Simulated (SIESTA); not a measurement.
## RbH under changes of volume

One of the cells (28.053 Å³/atom); the others are scaled copies at fixed shape and fractional positions:

```
Rb H
1.0
     0.00000    3.03849    3.03849
     3.03849    0.00000    3.03849
     3.03849    3.03849    0.00000
Rb H
1 1
Direct
  0.00000 0.00000 0.00000
  0.50000 0.50000 0.50000
```

| Quantity | Value |
| --- | --- |
| Program | SIESTA 5.4.2 |
| Functional | PBE |
| Potentials or basis | PseudoDojo 0.4 standard (PBE files) |
| Basis | DZP (energy shift 0.002 Ry; d shell added on Rb) |
| Grid cutoff | 500 Ry |
| Energy shift | 0.002 Ry |
| k mesh | 8 × 8 × 8 |
| Occupations | fermi-dirac, width 0.05 eV |
| Spin | no spin polarisation |

```tsv
volume (Å³/atom)	energy over the lowest point (meV/atom)	pressure (GPa)	gap on the mesh (eV)
25.852	?	?	?
26.402	1.82	0.6	2.92
26.953	0.34	0.3	2.93
28.053	0.00	-0.2	2.95
28.603	0.92	-0.4	2.95
29.153	2.48	-0.5	2.96
```

What does the run at 25.852 Å³/atom give?

Energy over the lowest point 4.32 meV/atom; pressure 0.9 GPa; gap on the mesh 2.91 eV.

Worked out: A Birch-Murnaghan fit of order 3 (a polynomial in V^(-2/3)) to the other rows has its minimum at 27.61 Å³/atom with B0 = V·E''(V) = 11.4 GPa and B' = 5.2. It gives 4.31 meV/atom at 25.852 Å³/atom, against the run's 4.32, and -dE/dV = 0.9 GPa, against 0.9. 

Energies are extrapolated to zero smearing.

Caveats: semicore shells carry a single zeta, which can move pressures by several GPa and volumes by a few percent; the basis of atomic orbitals isn't converged, which shifts pressures, moduli and gaps.

A mesh can miss the band edges. Spin-orbit coupling on Rb is left out.

Run times: 6 timed runs behind this (PBE single point; inputs of 2 atoms) took 24 to 29 s of wall time each (median 25 s), on one thread of Arm Neoverse N1. Launch command of the longest: `siesta RbH.fdf > RbH.out 2>&1`. The hosts were shared with other jobs, which can slow a run.
